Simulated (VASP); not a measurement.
# MgTe (P6_3mc) in VASP: a series of runs, part 2 of 3

VASP 6.6.1. Earlier steps stand in the parts before.

### 3 Band structure, HSE06

POSCAR

```
MgTe
1.0
    4.5200000000      0.0000000000      0.0000000000
   -2.2600000000      3.9144348251      0.0000000000
    0.0000000000      0.0000000000      7.3300000000
Te Mg
2 2
Direct
    0.6666666667      0.3333333333      0.8850000000
    0.3333333333      0.6666666667      0.3850000000
    0.6666666667      0.3333333333      0.5000000000
    0.3333333333      0.6666666667      0.0000000000
```

INCAR.step1

```
PREC = Accurate
ENCUT = 520
EDIFF = 1E-5
ISMEAR = -1
SIGMA = 0.05
LREAL = F
LASPH = T
NELM = 100
ALGO = Normal
ISIF = 2
LWAVE = T
LCHARG = F
GGA = PE
```

INCAR.step2

```
PREC = Accurate
ENCUT = 520
EDIFF = 1E-6
ISMEAR = -1
SIGMA = 0.05
LREAL = F
LASPH = T
NELM = 100
ALGO = Normal
ISIF = 2
LWAVE = F
LCHARG = F
GGA = PE
LHFCALC = T
HFSCREEN = 0.2
PRECFOCK = Fast
ISTART = 1
```

KPOINTS

```
Automatic mesh
0
Gamma
  4 4 2
```

KPOINTS_OPT

```
path GMKGALHA,LM,KH
12
line-mode
reciprocal
 0.0000000000  0.0000000000  0.0000000000  G
 0.5000000000  0.0000000000  0.0000000000  M

 0.5000000000  0.0000000000  0.0000000000  M
 0.3333333333  0.3333333333  0.0000000000  K

 0.3333333333  0.3333333333  0.0000000000  K
 0.0000000000  0.0000000000  0.0000000000  G

 0.0000000000  0.0000000000  0.0000000000  G
 0.0000000000  0.0000000000  0.5000000000  A

 0.0000000000  0.0000000000  0.5000000000  A
 0.5000000000  0.0000000000  0.5000000000  L

 0.5000000000  0.0000000000  0.5000000000  L
 0.3333333333  0.3333333333  0.5000000000  H

 0.3333333333  0.3333333333  0.5000000000  H
 0.0000000000  0.0000000000  0.5000000000  A

 0.5000000000  0.0000000000  0.5000000000  L
 0.5000000000  0.0000000000  0.0000000000  M

 0.3333333333  0.3333333333  0.0000000000  K
 0.3333333333  0.3333333333  0.5000000000  H
```

Potentials or basis: VASP PAW PBE potentials, release 64 (Te, Mg).

Run with:

```
cat potpaw_PBE.64/Te/POTCAR potpaw_PBE.64/Mg/POTCAR > POTCAR
cp INCAR.step1 INCAR
mpirun -np 1 vasp_std > vasp.out
cp INCAR.step2 INCAR
mpirun -np 1 vasp_std > vasp.out
```

OUTCAR:

```text
PREC = Accurate
   ENCUT = 520
   EDIFF = 1E-6
   ISMEAR = -1
   LREAL = F
   LASPH = T
   NELM = 100
   ISIF = 2
   GGA = PE
   LHFCALC = T
   HFSCREEN = 0.2
   PRECFOCK = Fast
   ISTART = 1

 ion  position               nearest neighbor table
   1  0.667  0.333  0.885-   4 2.74   4 2.74   4 2.74   3 2.82
   2  0.333  0.667  0.385-   3 2.74   3 2.74   3 2.74   4 2.82
   3  0.667  0.333  0.500-   2 2.74   2 2.74   2 2.74   1 2.82
   4  0.333  0.667  0.000-   1 2.74   1 2.74   1 2.74   2 2.82

  LATTYP: Found a hexagonal cell.
 ALAT       =     4.5200000000
 C/A-ratio  =     1.6216814159

  Lattice vectors:

 A1 = (   4.5200000000,   0.0000000000,   0.0000000000)
 A2 = (  -2.2600000000,   3.9144348251,   0.0000000000)
 A3 = (   0.0000000000,   0.0000000000,   7.3300000000)

Analysis of symmetry for initial positions (statically):
=====================================================================
 Subroutine PRICEL returns:
 Original cell was already a primitive cell.

 Routine SETGRP: Setting up the symmetry group for a
 hexagonal supercell.

 Subroutine GETGRP returns: Found 12 space group operations
 (whereof  6 operations were pure point group operations)
 out of a pool of 24 trial point group operations.

The static configuration has the point symmetry C_3v.
 The point group associated with its full space group is C_6v.

Analysis of symmetry for dynamics (positions and initial velocities):
=====================================================================
 Subroutine PRICEL returns:
 Original cell was already a primitive cell.

 Routine SETGRP: Setting up the symmetry group for a
 hexagonal supercell.

 Subroutine GETGRP returns: Found 12 space group operations
 (whereof  6 operations were pure point group operations)
 out of a pool of 24 trial point group operations.

The dynamic configuration has the point symmetry C_3v.
 The point group associated with its full space group is C_6v.

 Subroutine INISYM returns: Found 12 space group operations
[... 122 lines left out ...]
   LRPA    =     F    only Hartree local field effects (RPA)
 non-spin polarized calculation
  energy-cutoff  :      520.00
  volume of cell :      129.69
 maximum number of plane-waves:      3532
 NGX is ok and might be reduce to    36
  NGX = 18; NGY = 18; NGZ = 30

 number of electron      16.0000000 magnetization

 Free energy of the ion-electron system (eV)
  ---------------------------------------------------
  ext. energy  EPLUGINS =         0.00000000
  ---------------------------------------------------
  free energy    TOTEN  =       -15.09905625 eV

  energy without entropy =      -15.09905625  energy(sigma->0) =      -15.09905625

 E-fermi :   2.7540     XC(G=0):  -6.6974

 val. band max:        1.7332417149   @ k =   0.0000   0.0000   0.0000
 cond. band min:       5.0610404387   @ k =   0.0000   0.0000   0.0000
 fundamental gap:      3.3277987238
 Fermi energy:         2.7540174883

 k-point     1 :       0.0000    0.0000    0.0000
  band No.  band energies     occupation
      1      -9.6780      2.00000
      2      -8.9320      2.00000
      3      -1.9905      2.00000
      4       1.0115      2.00000
      5       1.0115      2.00000
      6       1.5664      2.00000
      7       1.5664      2.00000
      8       1.7332      2.00000
      9       5.0610      0.00000
     10       5.4447      0.00000
     11       7.8458      0.00000
     12       7.8458      0.00000
[... 91 lines left out ...]
 k-point     8 :       0.2500    0.2500    0.5000
  band No.  band energies     occupation
      1      -8.8225      2.00000
      2      -8.8225      2.00000
      3      -1.6790      2.00000
      4      -1.6790      2.00000
      5      -0.2019      2.00000
      6      -0.2019      2.00000
      7       0.8727      2.00000
      8       0.8727      2.00000
      9       6.4216      0.00000
     10       6.4216      0.00000
     11       7.8611      0.00000
     12       7.8611      0.00000

------------------------ aborting loop because EDIFF is reached ----------------------------------------

  FORCE on cell =-STRESS in cart. coord.  units (eV):
  Direction    XX          YY          ZZ          XY          YZ          ZX
  --------------------------------------------------------------------------------------
  -------------------------------------------------------------------------------------
  Total        1.6493760      1.6493760      0.4354758     -0.0000000     -0.0000000     -0.0000000
  in kB       20.3759928     20.3759928      5.3797631     -0.0000000     -0.0000000     -0.0000000
  external PRESSURE =      15.3772495 kB  Pullay stress =       0.0000000 kB

 VOLUME and BASIS-vectors are now :
 -----------------------------------------------------------------------------
  energy-cutoff  :      520.00
  volume of cell :      129.69
      direct lattice vectors                 reciprocal lattice vectors
     4.520000000  0.000000000  0.000000000     0.221238938  0.127732360  0.000000000
    -2.260000000  3.914434825  0.000000000     0.000000000  0.255464721  0.000000000
     0.000000000  0.000000000  7.330000000     0.000000000  0.000000000  0.136425648

 POSITION                                       TOTAL-FORCE (eV/Angst)
 -----------------------------------------------------------------------------------
      2.26000      1.30481      6.48705         0.000000     -0.000000     -0.234968
     -0.00000      2.60962      2.82205        -0.000000      0.000000     -0.234968
      2.26000      1.30481      3.66500        -0.000000      0.000000      0.234968
     -0.00000      2.60962      0.00000        -0.000000     -0.000000      0.234968
 -----------------------------------------------------------------------------------
    total drift:                                0.000002     -0.000014      0.000252

  FREE ENERGIE OF THE ION-ELECTRON SYSTEM (eV)
  ---------------------------------------------------
  free  energy   TOTEN  =       -15.0990562531 eV

  energy  without entropy=      -15.0990562530  energy(sigma->0) =      -15.09905625
```

OUTCAR.step1:

```text
PREC = Accurate
   ENCUT = 520
   EDIFF = 1E-5
   ISMEAR = -1
   LREAL = F
   LASPH = T
[... 332 lines left out ...]
      2.26000      1.30481      6.48705         0.000000      0.000000     -0.235148
     -0.00000      2.60962      2.82205         0.000000     -0.000000     -0.235148
      2.26000      1.30481      3.66500         0.000000      0.000000      0.235148
     -0.00000      2.60962      0.00000        -0.000000      0.000000      0.235148
 -----------------------------------------------------------------------------------
    total drift:                               -0.000000     -0.000000      0.000126

  FREE ENERGIE OF THE ION-ELECTRON SYSTEM (eV)
  ---------------------------------------------------
  free  energy   TOTEN  =       -12.7094574655 eV

  energy  without entropy=      -12.7094574654  energy(sigma->0) =      -12.70945747
```

OSZICAR.step1:

```text
N       E                     dE             d eps       ncg     rms          rms(c)
DAV:   1     0.590451735961E+02    0.59045E+02   -0.54250E+03   192   0.102E+03
DAV:   2    -0.843380792544E+01   -0.67479E+02   -0.63391E+02   268   0.135E+02
DAV:   3    -0.129924968685E+02   -0.45587E+01   -0.45342E+01   244   0.405E+01
DAV:   4    -0.130822659308E+02   -0.89769E-01   -0.89758E-01   224   0.697E+00
DAV:   5    -0.130843022563E+02   -0.20363E-02   -0.20363E-02   244   0.108E+00    0.415E+00
DAV:   6    -0.127518813015E+02    0.33242E+00   -0.50791E-01   200   0.344E+00    0.289E+00
DAV:   7    -0.127038176513E+02    0.48064E-01   -0.36501E-01   212   0.302E+00    0.128E+00
DAV:   8    -0.127090403125E+02   -0.52227E-02   -0.17679E-02   208   0.809E-01    0.195E-01
DAV:   9    -0.127091420723E+02   -0.10176E-03   -0.38920E-04   220   0.149E-01    0.985E-02
DAV:  10    -0.127094626784E+02   -0.32061E-03   -0.49789E-04   208   0.147E-01    0.357E-02
DAV:  11    -0.127094574655E+02    0.52129E-05   -0.13916E-05   164   0.227E-02
   1 F= -.12709457E+02 E0= -.12709457E+02  d E =-.382102E-10
```

It took 18 min on 1 thread of Intel Xeon Platinum 8488C (Sapphire Rapids), shared host; peak memory 0.38 GiB.

What came out:

- Free energy: -15.0991 eV
- Pressure: 1.5 GPa
- Largest force: 0.235 eV/Å
- Band gap on the k mesh: 3.33 eV, direct
- Band gap along the path: 3.33 eV, direct

Forces on the atoms (eV/Å):
```
Te   0.000  0.000 -0.235
Te   0.000  0.000 -0.235
Mg   0.000  0.000  0.235
Mg   0.000  0.000  0.235
```

Stress tensor (GPa, compression positive):
```
2.04 0.00 0.00
0.00 2.04 0.00
0.00 0.00 0.54
```

Levels at the corners of the path, in eV from the valence-band top:
| point | band 5 | band 6 | band 7 | band 8 | band 9 | band 10 | band 11 | band 12 |
| --- | --- | --- | --- | --- | --- | --- | --- | --- |
| Γ | -0.72 | -0.17 | -0.17 | 0.00 | 3.33 | 3.71 | 6.11 | 6.12 |
| M | -2.27 | -1.56 | -1.15 | -0.67 | 3.80 | 4.64 | 5.09 | 6.40 |
| M | -2.27 | -1.56 | -1.15 | -0.67 | 3.80 | 4.64 | 5.09 | 6.40 |
| K | -2.82 | -1.71 | -1.64 | -1.64 | 4.22 | 6.81 | 6.82 | 7.00 |
| K | -2.82 | -1.71 | -1.64 | -1.64 | 4.22 | 6.81 | 6.83 | 7.09 |
| Γ | -0.72 | -0.17 | -0.17 | 0.00 | 3.33 | 3.71 | 6.11 | 6.12 |
| Γ | -0.72 | -0.17 | -0.17 | 0.00 | 3.33 | 3.71 | 6.11 | 6.12 |
| A | -0.46 | -0.46 | -0.46 | -0.46 | 4.27 | 4.27 | 6.37 | 6.37 |
| A | -0.46 | -0.46 | -0.46 | -0.46 | 4.27 | 4.27 | 6.37 | 6.37 |
| L | -1.16 | -1.16 | -1.05 | -1.05 | 3.95 | 3.95 | 4.99 | 4.99 |
| L | -1.16 | -1.16 | -1.05 | -1.05 | 3.95 | 3.95 | 4.99 | 4.99 |
| H | -2.34 | -2.34 | -0.76 | -0.76 | 4.68 | 4.68 | 5.96 | 5.96 |
| H | -2.34 | -2.34 | -0.76 | -0.76 | 4.68 | 4.68 | 5.96 | 5.96 |
| A | -0.46 | -0.46 | -0.46 | -0.46 | 4.27 | 4.27 | 6.37 | 6.37 |
| L | -1.16 | -1.16 | -1.05 | -1.05 | 3.95 | 3.95 | 4.99 | 4.99 |
| M | -2.27 | -1.56 | -1.15 | -0.67 | 3.80 | 4.64 | 5.09 | 6.40 |
| K | -2.82 | -1.71 | -1.64 | -1.64 | 4.22 | 6.81 | 6.82 | 7.03 |
| H | -2.34 | -2.34 | -0.76 | -0.76 | 4.68 | 4.68 | 5.96 | 5.96 |

Caveat: the k mesh is coarse (spacing up to 0.43 Å⁻¹), so the values aren't converged, least of all with exact exchange; the PAW data sets were made with another functional, which shifts forces and pressure a little; spin-orbit coupling is left out, which moves the levels of the heavy elements.

### 4 Band structure, PBE

POSCAR is that of step 3.

INCAR.step1

```
PREC     = Accurate       # precision mode
ENCUT    = 520            # plane-wave cutoff, eV
EDIFF    = 1E-6           # SCF threshold, eV
ISMEAR   = -1             # smearing method
SIGMA    = 0.05           # smearing width, eV
LREAL    = False          # projectors in reciprocal space
LASPH    = True           # aspherical terms in the spheres
NELM     = 60             # most SCF steps
ALGO     = Fast           # electronic algorithm
ISIF     = 2              # what is computed and relaxed
LWAVE    = False          # write WAVECAR
LCHARG   = True           # write CHGCAR
GGA      = PE             # functional
NBANDS   = 16             # bands
```

KPOINTS.step1

```
Automatic mesh
0
Gamma
  7 7 4
```

INCAR.step2

```
PREC     = Accurate       # precision mode
ENCUT    = 520            # plane-wave cutoff, eV
EDIFF    = 1E-6           # SCF threshold, eV
ISMEAR   = 0              # smearing method
SIGMA    = 0.05           # smearing width, eV
LREAL    = False          # projectors in reciprocal space
LASPH    = True           # aspherical terms in the spheres
NELM     = 60             # most SCF steps
ALGO     = Fast           # electronic algorithm
ISIF     = 2              # what is computed and relaxed
LWAVE    = False          # write WAVECAR
LCHARG   = False          # write CHGCAR
GGA      = PE             # functional
NBANDS   = 16             # bands
ICHARG   = 11             # starting density
```

KPOINTS.step2

```
path GMKGALHA,LM,KH
10
line-mode
reciprocal
 0.0000000000  0.0000000000  0.0000000000  G
 0.5000000000  0.0000000000  0.0000000000  M

 0.5000000000  0.0000000000  0.0000000000  M
 0.3333333333  0.3333333333  0.0000000000  K

 0.3333333333  0.3333333333  0.0000000000  K
 0.0000000000  0.0000000000  0.0000000000  G

 0.0000000000  0.0000000000  0.0000000000  G
 0.0000000000  0.0000000000  0.5000000000  A

 0.0000000000  0.0000000000  0.5000000000  A
 0.5000000000  0.0000000000  0.5000000000  L

 0.5000000000  0.0000000000  0.5000000000  L
 0.3333333333  0.3333333333  0.5000000000  H

 0.3333333333  0.3333333333  0.5000000000  H
 0.0000000000  0.0000000000  0.5000000000  A

 0.5000000000  0.0000000000  0.5000000000  L
 0.5000000000  0.0000000000  0.0000000000  M

 0.3333333333  0.3333333333  0.0000000000  K
 0.3333333333  0.3333333333  0.5000000000  H
```

Run with:

```
cat potpaw_PBE.64/Te/POTCAR potpaw_PBE.64/Mg/POTCAR > POTCAR
cp INCAR.step1 INCAR
cp KPOINTS.step1 KPOINTS
mpirun -np 1 vasp_std > vasp.out
cp INCAR.step2 INCAR
cp KPOINTS.step2 KPOINTS
mpirun -np 1 vasp_std > vasp.out
```

Wall time 2 min (1 thread of Intel Xeon Platinum 8259CL at 2.50GHz (Skylake/Cascade Lake), shared host); peak memory 0.36 GiB.

Results (log left out):

```yaml
Band_gap_on_the_k_mesh: 2.55 eV, direct
Band_gap_along_the_path: 2.55 eV, direct
```

Levels at the corners of the path, in eV from the valence-band top:
```tsv
point	band 6	band 7	band 8	band 9	band 10	band 11
Γ	-0.15	-0.15	0.00	2.55	2.90	5.19
M	-1.42	-1.08	-0.61	3.02	3.82	4.27
M	-1.42	-1.08	-0.61	3.02	3.82	4.27
K	-1.58	-1.52	-1.52	3.46	5.79	5.79
K	-1.58	-1.52	-1.52	3.46	5.79	5.79
Γ	-0.15	-0.15	0.00	2.55	2.90	5.19
Γ	-0.15	-0.15	0.00	2.55	2.90	5.19
A	-0.42	-0.42	-0.42	3.44	3.44	5.44
A	-0.42	-0.42	-0.42	3.44	3.44	5.44
L	-1.06	-0.98	-0.98	3.17	3.17	4.14
L	-1.06	-0.98	-0.98	3.17	3.17	4.14
H	-2.17	-0.70	-0.70	3.85	3.85	5.11
H	-2.17	-0.70	-0.70	3.85	3.85	5.11
A	-0.42	-0.42	-0.42	3.44	3.44	5.44
L	-1.06	-0.98	-0.98	3.17	3.17	4.14
M	-1.42	-1.08	-0.61	3.02	3.82	4.27
K	-1.58	-1.52	-1.52	3.46	5.79	5.79
H	-2.17	-0.70	-0.70	3.85	3.85	5.11
```

Caveat: the log is that of the step along the path at fixed density, whose energy, stress, charges and moments have no meaning; spin-orbit coupling is left out, which moves the levels of the heavy elements. PBE gaps usually lie below the measured ones, often by a third to a half.

### 5 Band structure, PBE, spin-orbit coupling, no magnetisation

INCAR

```
SYSTEM = MgTe
PREC     = Accurate       ! precision mode
ENCUT    = 520            ! plane-wave cutoff, eV
EDIFF    = 1E-6           ! SCF threshold, eV
ISMEAR   = -1             ! smearing method
SIGMA    = 0.05           ! smearing width, eV
LREAL    = .False.        ! projectors in reciprocal space
LASPH    = .True.         ! aspherical terms in the spheres
NELM     = 60             ! most SCF steps
ALGO     = Normal         ! electronic algorithm
ISIF     = 2              ! what is computed and relaxed
LWAVE    = .False.        ! write WAVECAR
LCHARG   = .False.        ! write CHGCAR
LNONCOLLINEAR= .True.         ! non-collinear magnetism
MAGMOM   = 0 0 0 0 0 0 0 0 0 0 0 0 ! initial moments
LORBIT   = 11             ! projections on sites
LSORBIT  = .True.         ! spin-orbit coupling
GGA_COMPAT= .False.      
GGA      = PE             ! functional
```

KPOINTS

```
regular mesh
0
Gamma
  5 5 3
  0 0 0
```

POSCAR is that of step 4.

Changes to KPOINTS_OPT since step 3:

```diff
@@ -1,3 +1,3 @@
 path GMKGALHA,LM,KH
-12
+15
 line-mode
```

Run with:

```
cat potpaw_PBE.64/Te/POTCAR potpaw_PBE.64/Mg/POTCAR > POTCAR
mpirun -np 1 vasp_ncl > vasp.out
```

Wall time 8.7 min (1 thread of Intel Xeon Platinum 8259CL at 2.50GHz (Skylake/Cascade Lake), shared host); peak memory 0.54 GiB.

Results (log left out):

```
Free energy                                           : -12.9082 eV
Pressure                                              : 2.5 GPa
Largest force                                         : 0.235 eV/Å
Valence electrons inside the program's atomic spheres : Te 3.52; Mg 0.34
```

Forces in eV/Å, atoms in the order of the input:
```
Te   0.000  0.000 -0.235
Te   0.000  0.000 -0.235
Mg   0.000  0.000  0.235
Mg   0.000  0.000  0.235
```

Stress tensor (GPa, compression positive):
```
2.94 0.00 0.00
0.00 2.94 0.00
0.00 0.00 1.52
```

[end of part 2 of 3]
